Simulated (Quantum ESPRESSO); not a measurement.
# La (Im-3m) in Quantum ESPRESSO: a series of runs

The runs below take La through single point, equation of state, with PBEsol.

Everything below comes from runs of Quantum ESPRESSO 7.5. Logs are shortened: lines on timing, memory, paths and dates and some standing lists are left out, and cuts for length are marked.

### Step 1. Starting point

Symmetry: Im-3m, No. 229, cubic system. The conventional cell has a = 4.248 Å, b = 4.248 Å, c = 4.248 Å, α = 90.00°, β = 90.00°, γ = 90.00°. La (site symmetry m-3m) is surrounded by 8 La at 3.68 Å.

This isn't the form of La at room conditions, which is double hcp.

### Step 2. Single point, PBEsol, 36.02 Å³/atom

The input, pw.in:

```
&CONTROL
  calculation = 'scf'
  prefix = 'pwscf'
  outdir = './tmp'
  pseudo_dir = './pseudo'
  tprnfor = .true.
  tstress = .true.
  disk_io = 'nowf'
/
&SYSTEM
  ibrav = 0
  nat = 1
  ntyp = 1
  ecutwfc = 110
  nbnd = 11
  occupations = 'smearing'
  smearing = 'fd'
  degauss = 0.00367493
/
&ELECTRONS
  conv_thr = 2d-10
  electron_maxstep = 120
  mixing_beta = 0.5
/
ATOMIC_SPECIES
La   138.9055 La.upf
CELL_PARAMETERS angstrom
  -2.0804754144    2.0804754144    2.0804754144
   2.0804754144   -2.0804754144    2.0804754144
   2.0804754144    2.0804754144   -2.0804754144
ATOMIC_POSITIONS crystal
La     0.0000000000    0.0000000000    0.0000000000
K_POINTS automatic
9 9 9 0 0 0
```

Potentials or basis: PseudoDojo 0.4.1 SR PBEsol standard.

Command:

```
$ OMP_NUM_THREADS=1 pw.x -in pw.in > pw.out
```

pw.out:

```text
This program is part of the open-source Quantum ESPRESSO suite
     for quantum simulation of materials; please cite
[... 9 lines left out ...]
     --------------------
     sticks:   dense  smooth     PW     G-vecs:    dense   smooth      PW
     Sum        1535    1535    449                37887    37887    5895

     Using Slab Decomposition

     bravais-lattice index     =            0
     lattice parameter (alat)  =       6.8096  a.u.
     unit-cell volume          =     243.0773 (a.u.)^3
     number of atoms/cell      =            1
     number of atomic types    =            1
     number of electrons       =        11.00
     number of Kohn-Sham states=           11
     kinetic-energy cutoff     =     110.0000  Ry
     charge density cutoff     =     440.0000  Ry
     scf convergence threshold =      2.0E-10
     mixing beta               =       0.5000
     number of iterations used =            8  plain     mixing
     Exchange-correlation= PBESOL
                           (   1   4  10   8   0   0   0)

     celldm(1)=   6.809608  celldm(2)=   0.000000  celldm(3)=   0.000000
     celldm(4)=   0.000000  celldm(5)=   0.000000  celldm(6)=   0.000000

     crystal axes: (cart. coord. in units of alat)
               a(1) = (  -0.577350   0.577350   0.577350 )
               a(2) = (   0.577350  -0.577350   0.577350 )
               a(3) = (   0.577350   0.577350  -0.577350 )

     reciprocal axes: (cart. coord. in units 2 pi/alat)
               b(1) = ( -0.000000  0.866025  0.866025 )
               b(2) = (  0.866025 -0.000000  0.866025 )
               b(3) = (  0.866025  0.866025  0.000000 )

     PseudoPot. # 1 for La read from file:
     La.upf
     Pseudo is Norm-conserving + core correction, Zval = 11.0
     Generated using ONCVPSP code by D. R. Hamann
     Using radial grid of 1812 points,  8 beta functions with:
                l(1) =   0
                l(2) =   0
                l(3) =   1
                l(4) =   1
                l(5) =   2
                l(6) =   2
                l(7) =   3
                l(8) =   3

     atomic species   valence    mass     pseudopotential
     La               11.00   138.90550     La( 1.00)

     48 Sym. Ops., with inversion, found

   Cartesian axes

     site n.     atom                  positions (alat units)
         1        La     tau(   1) = (   0.0000000   0.0000000   0.0000000  )

     number of k points=    35  Fermi-Dirac smearing, width (Ry)=  0.0037
                       cart. coord. in units 2pi/alat
        k(    1) = (   0.0000000   0.0000000   0.0000000), wk =   0.0027435
        k(    2) = (   0.0962250   0.0962250   0.0000000), wk =   0.0329218
        k(    3) = (   0.1924501   0.1924501   0.0000000), wk =   0.0329218
        k(    4) = (   0.2886751   0.2886751   0.0000000), wk =   0.0329218
        k(    5) = (   0.3849002   0.3849002   0.0000000), wk =   0.0329218
        k(    6) = (   0.1924501   0.0962250   0.0962250), wk =   0.0658436
[... 27 lines left out ...]
        k(   34) = (  -0.7698004  -0.0962250  -0.0962250), wk =   0.0219479
        k(   35) = (   0.0000000   0.0000000   0.7698004), wk =   0.0164609

     Dense  grid:    37887 G-vectors     FFT dimensions: (  45,  45,  45)

     Initial potential from superposition of free atoms

     starting charge      10.9919, renormalised to      11.0000
     Starting wfcs are   10 randomized atomic wfcs +    1 random wfcs

     Self-consistent Calculation

     iteration #  1     ecut=   110.00 Ry     beta= 0.50
     Davidson diagonalization with overlap
     ethr =  1.00E-02,  avg # of iterations = 10.3

     Threshold (ethr) on eigenvalues was too large:
     Diagonalizing with lowered threshold

     Davidson diagonalization with overlap
     c_bands:  1 eigenvalues not converged
     c_bands:  1 eigenvalues not converged
     c_bands:  1 eigenvalues not converged
     c_bands:  1 eigenvalues not converged
     c_bands:  1 eigenvalues not converged
     c_bands:  1 eigenvalues not converged
     c_bands:  1 eigenvalues not converged
     c_bands:  1 eigenvalues not converged
     c_bands:  2 eigenvalues not converged
     ethr =  2.59E-05,  avg # of iterations = 19.7

     total energy              =     -70.21512923 Ry
     estimated scf accuracy    <       0.00173974 Ry

     iteration #  2     ecut=   110.00 Ry     beta= 0.50
     Davidson diagonalization with overlap
     c_bands:  1 eigenvalues not converged
     c_bands:  2 eigenvalues not converged
     c_bands:  1 eigenvalues not converged
     c_bands:  1 eigenvalues not converged
     c_bands:  1 eigenvalues not converged
     ethr =  1.58E-05,  avg # of iterations =  7.7

     total energy              =     -70.21548851 Ry
     estimated scf accuracy    <       0.00009591 Ry

     iteration #  3     ecut=   110.00 Ry     beta= 0.50
     Davidson diagonalization with overlap
     c_bands:  3 eigenvalues not converged
     c_bands:  2 eigenvalues not converged
     c_bands:  2 eigenvalues not converged
     c_bands:  2 eigenvalues not converged
     c_bands:  3 eigenvalues not converged
     c_bands:  2 eigenvalues not converged
     c_bands:  2 eigenvalues not converged
     c_bands:  1 eigenvalues not converged
     c_bands:  1 eigenvalues not converged
     c_bands:  1 eigenvalues not converged
     c_bands:  2 eigenvalues not converged
     c_bands:  1 eigenvalues not converged
     c_bands:  2 eigenvalues not converged
     ethr =  8.72E-07,  avg # of iterations = 13.8

     total energy              =     -70.21560325 Ry
     estimated scf accuracy    <       0.00002171 Ry

     iteration #  4     ecut=   110.00 Ry     beta= 0.50
     Davidson diagonalization with overlap
     c_bands:  1 eigenvalues not converged
     c_bands:  2 eigenvalues not converged
     c_bands:  2 eigenvalues not converged
     c_bands:  1 eigenvalues not converged
     c_bands:  1 eigenvalues not converged
     c_bands:  1 eigenvalues not converged
     c_bands:  1 eigenvalues not converged
     c_bands:  2 eigenvalues not converged
     c_bands:  1 eigenvalues not converged
     ethr =  1.97E-07,  avg # of iterations =  8.2

     total energy              =     -70.21560727 Ry
     estimated scf accuracy    <       0.00000451 Ry

     iteration #  5     ecut=   110.00 Ry     beta= 0.50
[... 40 lines left out ...]
     c_bands:  1 eigenvalues not converged
     c_bands:  1 eigenvalues not converged
     c_bands:  1 eigenvalues not converged
     c_bands:  4 eigenvalues not converged
     c_bands:  1 eigenvalues not converged
     c_bands:  1 eigenvalues not converged
     c_bands:  1 eigenvalues not converged
     c_bands:  1 eigenvalues not converged
     ethr =  8.12E-12,  avg # of iterations = 10.8

     End of self-consistent calculation

          k = 0.0000 0.0000 0.0000 (  4753 PWs)   bands (ev):

   -21.3754  -4.2361  -4.2361  -4.2361   8.2449  12.9491  12.9524  12.9685
    12.9685  12.9685  13.7279

          k = 0.0962 0.0962 0.0000 (  4749 PWs)   bands (ev):

   -21.3486  -4.4378  -4.2947  -4.2387   8.6429  12.4661  12.4735  12.9366
    13.0861  13.2855  13.2910

          k = 0.1925 0.1925 0.0000 (  4737 PWs)   bands (ev):

   -21.2799  -4.9140  -4.4389  -4.2456   9.4896  11.9392  12.0692  12.9208
    13.2219  13.3810  13.4730

          k = 0.2887 0.2887 0.0000 (  4762 PWs)   bands (ev):

   -21.2000  -5.4083  -4.5959  -4.2537   9.7844  11.4995  12.5358  12.9322
    13.2864  13.4249  13.5611

          k = 0.3849 0.3849 0.0000 (  4730 PWs)   bands (ev):

   -21.1467  -5.7098  -4.6948  -4.2592   9.6194  11.2563  12.9534  13.0377
    13.3135  13.5806  13.5963

          k = 0.1925 0.0962 0.0962 (  4734 PWs)   bands (ev):

   -21.3009  -4.7647  -4.3655  -4.2859   9.3069  12.0341  12.1146  12.9316
    13.2054  13.3931  13.3989

          k = 0.2887 0.1925 0.0962 (  4744 PWs)   bands (ev):

   -21.2263  -5.2050  -4.5435  -4.3112  10.0239  11.6400  11.9823  12.9650
    13.2911  13.3956  13.4974

          k = 0.3849 0.2887 0.0962 (  4733 PWs)   bands (ev):

   -21.1594  -5.5605  -4.7103  -4.3234   9.9913  11.3909  12.6328  13.0325
    13.3013  13.4878  13.5682

          k = 0.4811 0.3849 0.0962 (  4725 PWs)   bands (ev):

   -21.1326  -5.6951  -4.7754  -4.3278   9.8734  11.2983  12.9756  12.9803
    13.3114  13.5896  13.6799

          k = 0.3849 0.1925 0.1925 (  4731 PWs)   bands (ev):

   -21.1645  -5.4341  -4.7620  -4.3837  10.5137  11.4013  12.1504  13.0556
    13.2904  13.4391  13.5388

          k = 0.4811 0.2887 0.1925 (  4736 PWs)   bands (ev):

   -21.1235  -5.5299  -4.9748  -4.4102  10.4966  11.4731  12.5125  13.1117
    13.2735  13.4892  13.6505

          k = 0.5774 0.2887 0.2887 (  4724 PWs)   bands (ev):

   -21.1093  -5.3053  -5.3053  -4.4358  10.7204  11.9750  11.9750  13.2146
    13.3409  13.3409  13.6405

          k = 0.1925 0.1925 0.1925 (  4747 PWs)   bands (ev):

   -21.2448  -5.1309  -4.3929  -4.3929  10.0920  11.6364  11.6364  13.1492
    13.3727  13.3784  13.3785

          k = 0.2887 0.2887 0.1925 (  4747 PWs)   bands (ev):

   -21.1801  -5.4218  -4.6301  -4.4241  10.5961  11.3883  11.9196  13.1869
    13.3643  13.4550  13.4594

          k = 0.3849 0.3849 0.1925 (  4765 PWs)   bands (ev):

   -21.1372  -5.5702  -4.8197  -4.4447  10.4338  11.2751  12.8832  13.1804
    13.3274  13.5356  13.5871

          k =-0.0000-0.0000 0.1925 (  4753 PWs)   bands (ev):

   -21.3228  -4.5074  -4.3547  -4.3547   9.0225  12.4819  12.4819  12.5626
    12.9678  13.4197  13.4204

          k = 0.3849 0.2887 0.2887 (  4747 PWs)   bands (ev):

   -21.1391  -5.4577  -4.8454  -4.5583  10.9977  11.5574  12.1435  13.3179
    13.3869  13.5869  13.6992

          k = 0.4811 0.3849 0.2887 (  4748 PWs)   bands (ev):

   -21.1228  -5.3893  -5.0360  -4.5916  10.9789  11.6718  12.6440  13.2737
    13.3347  13.4498  13.5795

          k = 0.0000-0.0962 0.2887 (  4733 PWs)   bands (ev):

   -21.2563  -4.9127  -4.5022  -4.3904   9.8462  11.9214  12.1700  12.6821
    13.1115  13.4155  13.5168

          k =-0.0000-0.1925 0.3849 (  4726 PWs)   bands (ev):

   -21.1791  -5.3737  -4.6626  -4.3904  10.1353  11.8056  11.9608  12.9547
    13.2393  13.3712  13.5807

          k = 0.0962-0.0962 0.3849 (  4743 PWs)   bands (ev):

   -21.1869  -5.2135  -4.6872  -4.4721  10.4998  11.3734  12.3021  12.7331
    13.1906  13.3318  13.6085

          k = 0.0000-0.2887 0.4811 (  4727 PWs)   bands (ev):

   -21.1276  -5.6580  -4.7635  -4.3888   9.9285  11.5917  12.4724  12.8586
    13.2937  13.5316  13.6393

          k = 0.0962-0.1925 0.4811 (  4735 PWs)   bands (ev):

   -21.1246  -5.4875  -4.8772  -4.4825  10.4911  11.4004  12.2147  12.8944
    13.2114  13.4147  13.6737

          k =-0.7698-0.2887-0.2887 (  4727 PWs)   bands (ev):

   -21.0997  -5.5946  -4.9524  -4.4820  10.3336  11.6677  12.0771  12.7956
    13.2784  13.4917  13.6931

          k =-0.6736-0.1925-0.2887 (  4723 PWs)   bands (ev):

   -21.0887  -5.4495  -5.1725  -4.4991  10.9866  11.1233  11.7785  13.1566
    13.1971  13.4011  13.7005

          k = 0.3849 0.3849 0.3849 (  4736 PWs)   bands (ev):

   -21.1226  -5.2703  -4.8989  -4.8989  11.7142  11.7142  12.1916  13.3239
    13.4554  13.4566  13.4756

          k = 0.0000 0.0000 0.3849 (  4717 PWs)   bands (ev):

   -21.1958  -4.9879  -4.6573  -4.6573  10.5962  11.4117  12.5447  12.5450
    12.9983  13.3125  13.6303

          k =-0.0000-0.0962 0.4811 (  4726 PWs)   bands (ev):

   -21.1256  -5.2901  -4.8256  -4.7137  10.7142  11.1305  12.5063  12.7651
    13.1414  13.2421  13.6387

          k = 0.0000-0.1925 0.5774 (  4741 PWs)   bands (ev):

   -21.0790  -5.5232  -4.9313  -4.7007  10.3434  11.3580  12.3939  12.5435
    13.2473  13.4179  13.7112

          k = 0.0962-0.0962 0.5774 (  4723 PWs)   bands (ev):

   -21.0708  -5.3964  -5.0512  -4.7627  10.4758  10.9330  12.3581  13.0693
    13.0991  13.3368  13.6899

          k =-0.7698-0.1925-0.1925 (  4731 PWs)   bands (ev):

   -21.0489  -5.4342  -5.1660  -4.7557  10.3941  10.8145  12.1796  13.0579
    13.2451  13.3719  13.7234

          k =-0.0000-0.0000 0.5774 (  4753 PWs)   bands (ev):

   -21.0637  -5.2463  -5.0020  -5.0020  10.2375  10.8048  13.0165  13.0166
    13.0545  13.1292  13.6858

          k = 0.0000-0.0962 0.6736 (  4722 PWs)   bands (ev):

   -21.0228  -5.3630  -5.1124  -5.0311   9.9615  10.3228  12.9804  12.9834
    13.2149  13.3203  13.8102

          k =-0.7698-0.0962-0.0962 (  4730 PWs)   bands (ev):

   -21.0037  -5.2861  -5.2861  -5.0455   9.9042   9.9042  12.9391  13.1521
    13.2907  13.2907  13.7751

          k = 0.0000 0.0000 0.7698 (  4734 PWs)   bands (ev):

   -20.9856  -5.2636  -5.2257  -5.2257   9.5784   9.6872  13.0969  13.2603
    13.2612  13.2644  13.8051

     the Fermi energy is    11.4452 ev

!    total energy              =     -70.21560856 Ry
     estimated scf accuracy    <          1.8E-12 Ry
     smearing contrib. (-TS)   =      -0.00182035 Ry
     internal energy E=F+TS    =     -70.21378821 Ry

     The total energy is F=E-TS. E is the sum of the following terms:
     one-electron contribution =      -4.59635566 Ry
     hartree contribution      =       7.04405227 Ry
     xc contribution           =     -16.65944639 Ry
     ewald contribution        =     -56.00203843 Ry

     convergence has been achieved in   8 iterations

     Forces acting on atoms (cartesian axes, Ry/au):

     atom    1 type  1   force =     0.00000000    0.00000000    0.00000000

     Total force =     0.000000     Total SCF correction =     0.000000

     Computing stress (Cartesian axis) and pressure

          total   stress  (Ry/bohr**3)                   (kbar)     P=      -11.84
  -0.00008049   0.00000000   0.00000000          -11.84        0.00        0.00
   0.00000000  -0.00008049   0.00000000            0.00      -11.84        0.00
   0.00000000   0.00000000  -0.00008049            0.00        0.00      -11.84

=------------------------------------------------------------------------------=
   JOB DONE.
=------------------------------------------------------------------------------=
```

It took 30 s on 1 thread of Intel Xeon Platinum 8488C (Sapphire Rapids), shared host; peak memory 0.11 GiB.

What came out:

| Quantity | Value |
| --- | --- |
| Free energy | -955.3320 eV |
| Pressure | -1.2 GPa |
| Band gap on the k mesh | none (metal or under the smearing width) |

### Step 3. Single point, PBEsol, 36.79 Å³/atom

Edit pw.in of step 2 so:

```diff
@@ -27,5 +27,5 @@
 CELL_PARAMETERS angstrom
-  -2.0804754144    2.0804754144    2.0804754144
-   2.0804754144   -2.0804754144    2.0804754144
-   2.0804754144    2.0804754144   -2.0804754144
+  -2.0951271325    2.0951271325    2.0951271325
+   2.0951271325   -2.0951271325    2.0951271325
+   2.0951271325    2.0951271325   -2.0951271325
 ATOMIC_POSITIONS crystal
```

Potentials or basis: PseudoDojo 0.4.1 SR PBEsol standard.

Command:

```
$ OMP_NUM_THREADS=1 pw.x -in pw.in > pw.out
```

Run time: 29 s. Hardware: 1 thread of Intel Xeon Platinum 8488C (Sapphire Rapids), shared host; peak memory 0.11 GiB.

The run converged. Its results:

- Free energy: -955.3252 eV
- Pressure: -1.7 GPa
- Band gap on the k mesh: none (metal or under the smearing width)

### Step 4. Single point, PBEsol, 37.55 Å³/atom

Edit pw.in of step 3 so:

```diff
@@ -27,5 +27,5 @@
 CELL_PARAMETERS angstrom
-  -2.0951271325    2.0951271325    2.0951271325
-   2.0951271325   -2.0951271325    2.0951271325
-   2.0951271325    2.0951271325   -2.0951271325
+  -2.1095767417    2.1095767417    2.1095767417
+   2.1095767417   -2.1095767417    2.1095767417
+   2.1095767417    2.1095767417   -2.1095767417
 ATOMIC_POSITIONS crystal
```

Command:

```
$ OMP_NUM_THREADS=1 pw.x -in pw.in > pw.out
```

It took 37 s on 1 thread of Intel Xeon Platinum 8488C (Sapphire Rapids), shared host; peak memory 0.12 GiB.

The run converged. Its results:

```
Free energy            : -955.3160 eV
Pressure               : -2.2 GPa
Band gap on the k mesh : none (metal or under the smearing width)
```

### Step 5. Single point, PBEsol, 38.32 Å³/atom

Edit pw.in of step 4 so:

```diff
@@ -27,5 +27,5 @@
 CELL_PARAMETERS angstrom
-  -2.1095767417    2.1095767417    2.1095767417
-   2.1095767417   -2.1095767417    2.1095767417
-   2.1095767417    2.1095767417   -2.1095767417
+  -2.1238310710    2.1238310710    2.1238310710
+   2.1238310710   -2.1238310710    2.1238310710
+   2.1238310710    2.1238310710   -2.1238310710
 ATOMIC_POSITIONS crystal
```

Command:

```
$ OMP_NUM_THREADS=1 pw.x -in pw.in > pw.out
```

It took 37 s on 1 thread of Intel Xeon Platinum 8488C (Sapphire Rapids), shared host; peak memory 0.12 GiB.

It converged, with:

- Free energy: -955.3047 eV
- Pressure: -2.6 GPa
- Band gap on the k mesh: none (metal or under the smearing width)

### Step 6. Single point, PBEsol, 39.09 Å³/atom

Edit pw.in of step 5 so:

```diff
@@ -27,5 +27,5 @@
 CELL_PARAMETERS angstrom
-  -2.1238310710    2.1238310710    2.1238310710
-   2.1238310710   -2.1238310710    2.1238310710
-   2.1238310710    2.1238310710   -2.1238310710
+  -2.1378965873    2.1378965873    2.1378965873
+   2.1378965873   -2.1378965873    2.1378965873
+   2.1378965873    2.1378965873   -2.1378965873
 ATOMIC_POSITIONS crystal
```

Potentials or basis: PseudoDojo 0.4.1 SR PBEsol standard.

Command:

```
$ OMP_NUM_THREADS=1 pw.x -in pw.in > pw.out
```

It took 36 s on 1 thread of Intel Xeon Platinum 8488C (Sapphire Rapids), shared host; peak memory 0.12 GiB.

The run converged. Its results:

```
Free energy            : -955.2915 eV
Pressure               : -3.0 GPa
Band gap on the k mesh : none (metal or under the smearing width)
```

### Step 7. Single point, PBEsol, 39.85 Å³/atom

Edit pw.in of step 6 so:

```diff
@@ -27,5 +27,5 @@
 CELL_PARAMETERS angstrom
-  -2.1378965873    2.1378965873    2.1378965873
-   2.1378965873   -2.1378965873    2.1378965873
-   2.1378965873    2.1378965873   -2.1378965873
+  -2.1517794217    2.1517794217    2.1517794217
+   2.1517794217   -2.1517794217    2.1517794217
+   2.1517794217    2.1517794217   -2.1517794217
 ATOMIC_POSITIONS crystal
```

Command:

```
$ OMP_NUM_THREADS=1 pw.x -in pw.in > pw.out
```

Wall time 33 s (1 thread of Intel Xeon Platinum 8488C (Sapphire Rapids), shared host); peak memory 0.12 GiB.

The run converged. Its results:

- Free energy: -955.2765 eV
- Pressure: -3.3 GPa
- Band gap on the k mesh: none (metal or under the smearing width)

### Step 8. Single point, PBEsol, 40.62 Å³/atom

Edit pw.in of step 7 so:

```diff
@@ -27,5 +27,5 @@
 CELL_PARAMETERS angstrom
-  -2.1517794217    2.1517794217    2.1517794217
-   2.1517794217   -2.1517794217    2.1517794217
-   2.1517794217    2.1517794217   -2.1517794217
+  -2.1654853927    2.1654853927    2.1654853927
+   2.1654853927   -2.1654853927    2.1654853927
+   2.1654853927    2.1654853927   -2.1654853927
 ATOMIC_POSITIONS crystal
```

Command:

```
$ OMP_NUM_THREADS=1 pw.x -in pw.in > pw.out
```

It took 35 s on 1 thread of Intel Xeon Platinum 8488C (Sapphire Rapids), shared host; peak memory 0.12 GiB.

The run converged. Its results:

```
Free energy            : -955.2599 eV
Pressure               : -3.6 GPa
Band gap on the k mesh : none (metal or under the smearing width)
```

### Step 9. Equation of state, PBEsol

Potentials or basis: PseudoDojo 0.4.1 SR PBEsol standard.

This step only gathers the single runs of the series.

What came out:

```
Equilibrium volume : 34.45 Å³/atom (rough: see the caveat)
Bulk modulus       : 28 GPa (rough)
```

Energy against volume, from the lowest point:
```tsv
volume (Å³/atom)	energy (meV/atom)
36.020	0.00
36.787	6.86
37.553	16.04
38.320	27.32
39.086	40.55
39.852	55.54
40.619	72.17
```

Caveat: the minimum lies near or beyond the end of the volumes run.
